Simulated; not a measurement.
## CO2 with Se replacing O: gradients before and after relaxing the atoms

Start: a supercell of CO2 (space group P4_12_12) built from a computed structure from the Materials Project (it need not be an observed phase), with all atoms left at the host's positions.

```
C Se O
1.0
    -5.06931    5.06931    7.23203
     5.06931   -5.06931    7.23203
     5.06931    5.06931   -7.23203
C Se O
16 1 31
Direct
  0.38060 0.86940 0.50000
  0.88060 0.36940 0.50000
  0.88060 0.86940 0.00000
  0.38060 0.36940 0.00000
  0.61940 0.13060 0.50000
  0.11940 0.63060 0.50000
  0.11940 0.13060 0.00000
  0.61940 0.63060 0.00000
  0.50560 0.50560 0.51121
  0.00560 0.00560 0.51121
  0.00560 0.50560 0.01121
  0.50560 0.00560 0.01121
  0.24440 0.24440 0.48879
  0.74440 0.74440 0.48879
  0.74440 0.24440 0.98879
  0.24440 0.74440 0.98879
  0.42014 0.58383 0.51130
  0.92014 0.08383 0.51130
  0.92014 0.58383 0.01130
  0.42014 0.08383 0.01130
  0.82253 0.65884 0.48870
  0.32253 0.15884 0.48870
  0.32253 0.65884 0.98870
  0.82253 0.15884 0.98870
  0.53384 0.54514 0.83631
  0.03384 0.04514 0.83631
  0.03384 0.54514 0.33631
  0.53384 0.04514 0.33631
  0.45883 0.44753 0.16369
  0.95883 0.94753 0.16369
  0.95883 0.44753 0.66369
  0.45883 0.94753 0.66369
  0.16617 0.32986 0.48870
  0.66617 0.82986 0.48870
  0.66617 0.32986 0.98870
  0.16617 0.82986 0.98870
  0.59116 0.42747 0.51130
  0.09116 0.92747 0.51130
  0.09116 0.42747 0.01130
  0.59116 0.92747 0.01130
  0.80247 0.79117 0.83631
  0.30247 0.29117 0.83631
  0.30247 0.79117 0.33631
  0.80247 0.29117 0.33631
  0.20486 0.21616 0.16369
  0.70486 0.71616 0.16369
  0.70486 0.21616 0.66369
  0.20486 0.71616 0.66369
```

Atoms are numbered from 1 in the order listed; like atoms form one site, named after its first atom.

All values are calculated (DFT, PBE, plane waves and PAW, scalar-relativistic, 420 eV cutoff, Γ-centred 2×2×3 k-points, Fermi–Dirac smearing 0.01 eV), not measured.

The largest force at the start is 82 eV/Å. Relaxing the ions at fixed cell moves them by 0.658 Å at most (atom 37, O) and 0.259 Å rms.

```json
{"site": "C7", "atom": "7", "moved (Å)": "0.339", "first shell before": "2 O at 1.17 Å, angle 180°", "first shell after": "2 O at 1.17 Å, angle 180°", "V_zz before (10²¹ V/m²)": "-2.86", "η before": "0.04"}
{"site": "C9", "atom": "9", "moved (Å)": "0.521", "first shell before": "1 Se at 1.17 Å, 1 O at 1.17 Å, angle 180°", "first shell after": "1 O at 1.17 Å, 1 Se at 1.71 Å, angle 178°", "V_zz before (10²¹ V/m²)": "1.09", "η before": "0.28"}
{"site": "C10", "atom": "10", "moved (Å)": "0.134", "first shell before": "2 O at 1.17 Å, angle 180°", "first shell after": "2 O at 1.17 Å, angle 180°", "V_zz before (10²¹ V/m²)": "-2.86", "η before": "0.04"}
{"site": "Se", "atom": "17", "moved (Å)": "0.542", "first shell before": "1 C at 1.17 Å", "first shell after": "1 C at 1.71 Å", "V_zz before (10²¹ V/m²)": "-45.3", "η before": "0.04"}
{"site": "O26", "atom": "26", "moved (Å)": "0.273", "first shell before": "1 C at 1.17 Å", "first shell after": "1 C at 1.17 Å", "V_zz before (10²¹ V/m²)": "7.49", "η before": "0.08"}
{"site": "O29", "atom": "29", "moved (Å)": "0.471", "first shell before": "1 C at 1.17 Å", "first shell after": "1 C at 1.17 Å", "V_zz before (10²¹ V/m²)": "7.42", "η before": "0.08"}
{"site": "O37", "atom": "37", "moved (Å)": "0.658", "first shell before": "1 C at 1.17 Å", "first shell after": "1 C at 1.17 Å", "V_zz before (10²¹ V/m²)": "5.98", "η before": "0.15"}
{"site": "O42", "atom": "42", "moved (Å)": "0.279", "first shell before": "1 C at 1.17 Å", "first shell after": "1 C at 1.17 Å", "V_zz before (10²¹ V/m²)": "7.51", "η before": "0.08"}
{"site": "O43", "atom": "43", "moved (Å)": "0.297", "first shell before": "1 C at 1.17 Å", "first shell after": "1 C at 1.17 Å", "V_zz before (10²¹ V/m²)": "7.39", "η before": "0.08"}
{"site": "O45", "atom": "45", "moved (Å)": "0.513", "first shell before": "1 C at 1.17 Å", "first shell after": "1 C at 1.17 Å", "V_zz before (10²¹ V/m²)": "7.46", "η before": "0.08"}
```

Task: How do the gradients change?

Result: 

```tsv
site	atom	V_zz after	η after	change of V_zz
C7	7	-2.87	0.03	-0.01
C9	9	-3.37	0.01	-4.46
C10	10	-2.90	0.04	-0.04
Se	17	47.0	0.04	+92.33
O26	26	7.30	0.05	-0.19
O29	29	7.00	0.08	-0.42
O37	37	2.68	0.01	-3.30
O42	42	7.30	0.05	-0.21
O43	43	7.24	0.10	-0.15
O45	45	7.00	0.08	-0.46
```

The largest change of V_zz is on Se, from -45.3 to 47.0. In per cent, |V_zz| changes by +1 on C, -55 to -2 on O (all sites that start above 0.5, bar those whose gradient vanishes or changes sign or whose main axis turns by over 40°). Where |V_zz| stays above 0.1, η moves most on C9, from 0.28 to 0.01. V_zz changes sign on Se (axis turned by 23°), C9 (axis turned by 20°). The table leaves out 37 of the 47 sites, with |V_zz| up to 7.56; their tensors move by 1.81 at most along any direction. The statements above cover all sites. The host's own positions weren't relaxed first, so part of the change far from the defect can be the host's relaxation.

The defect repeats with the cell of 48 atoms, so it feels its images: sites between two images don't show the values beside a lone defect, and zeros or small values of η there can come from the images' arrangement. C and O carry a gradient in the pure host already, so the values there aren't the defect's effect alone.
Before: The cell keeps the host's lattice, where the PBE pressure is 7 GPa. The neighbours have not yet relaxed around the defect (largest force 82 eV/Å), so the values at and beside it are those of a strained start, not of the defect in a real crystal.

Of two timed runs behind this (inputs of 48 atoms), the shorter took 2.5 min of wall time and the longer 18 min, on one thread of Intel Xeon Platinum 8375C (Ice Lake). Launch command: `dft run input.yaml --threads 1 --pin off --max-ram 3072MiB --backend cpu --events-out ev --progress --plain --runs-dir out`. The machines were shared, and the program was a development build.
